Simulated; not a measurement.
What does this script print? It uses the Python package of the program (0.2.0).

The script, `drho.py`:
```python
import warnings

import dft as az
import numpy as np

vectors0 = np.array([
    [3.65427, 0.0, 0.0],
    [0.0, 5.56937, 0.0],
    [0.0, 0.0, 4.89182],
])
sites = [
    ("Na", [0.0, 0.0, 0.27258]),
    ("Na", [0.5, 0.5, 0.72742]),
    ("C", [0.0, 0.5, 0.13425]),
    ("C", [0.5, 0.0, 0.86575]),
    ("N", [0.5, 0.0, 0.6246]),
    ("N", [0.0, 0.5, 0.3754]),
]


def build(cell):
    crystal = az.Crystal(lattice=az.Lattice.of(cell))
    for symbol, position in sites:
        crystal = crystal.atom(symbol, position)
    return crystal


def main() -> None:
    warnings.simplefilter("ignore", az.DeckWarning)

    def solve(crystal):
        return (
            crystal.calculation()
            .functional("pbesol")
            .occupations(az.OccupationsMethod.FERMI_DIRAC, width=0.1)
            .basis(460, grid_basis="typed")
            .kpoints(6, 4, 4)
            .density()
            .run(threads=1)
        )


    whole = solve(build(vectors0))
    difference = whole.density().channels[0].density_e_per_ang3.copy()
    binding = whole.report["free_energy_ev"]
    for element in ["Na", "C", "N"]:
        part = az.Crystal(lattice=az.Lattice.of(vectors0))
        for symbol, position in sites:
            if symbol == element:
                part = part.atom(symbol, position)
        alone = solve(part)
        difference -= alone.density().channels[0].density_e_per_ang3
        binding -= alone.report["free_energy_ev"]
        print(f"{element} sublattice: {alone.report['n_electrons']:g} electrons, {alone.report['n_iterations']} iterations")

    voxel = abs(np.linalg.det(vectors0)) / difference.size
    print(f"energy of the crystal less its unpolarised sublattices: {binding / len(sites):.4f} eV/atom")
    print(f"net charge of the difference {difference.sum() * voxel:.5f} e, charge rearranged {0.5 * np.abs(difference).sum() * voxel:.3f} e")
    print(f"extremes {difference.min():.4f} and {difference.max():.4f} e/A^3")
    for (symbol, position) in sites:
        index = tuple(int(round(p * n)) % n for p, n in zip(position, difference.shape))
        print(f"  change of the pseudo-density at the grid point nearest {symbol}: {difference[index]:+.4f} e/A^3")


if __name__ == "__main__":
    main()
```

Running `python drho.py` prints:
```text
Na sublattice: 18 electrons, 6 iterations
C sublattice: 8 electrons, 7 iterations
N sublattice: 10 electrons, 8 iterations
energy of the crystal less its unpolarised sublattices: -5.5502 eV/atom
net charge of the difference -0.00000 e, charge rearranged 1.502 e
extremes -0.2071 and 1.1280 e/A^3
  change of the pseudo-density at the grid point nearest Na: -0.0021 e/A^3
  change of the pseudo-density at the grid point nearest Na: -0.0017 e/A^3
  change of the pseudo-density at the grid point nearest C: +0.2698 e/A^3
  change of the pseudo-density at the grid point nearest C: +0.2331 e/A^3
  change of the pseudo-density at the grid point nearest N: -0.0068 e/A^3
  change of the pseudo-density at the grid point nearest N: +0.0088 e/A^3
```

The fields are valence quantities on the plane-wave grid; their values near the nuclei depend on the potentials. The structure comes from a database of computed cells and needn't be a stable or known phase. Charge moved counts every rearrangement, bonding and polarisation too, and is no transfer between atoms; the bare sublattices are artificial references. Values near the nuclei depend on the potentials. Timing: 5.1 s on 1 thread of Intel(R) Xeon(R) 6975P-C (Granite Rapids), with other jobs on the host, peak memory 0.45 GiB.
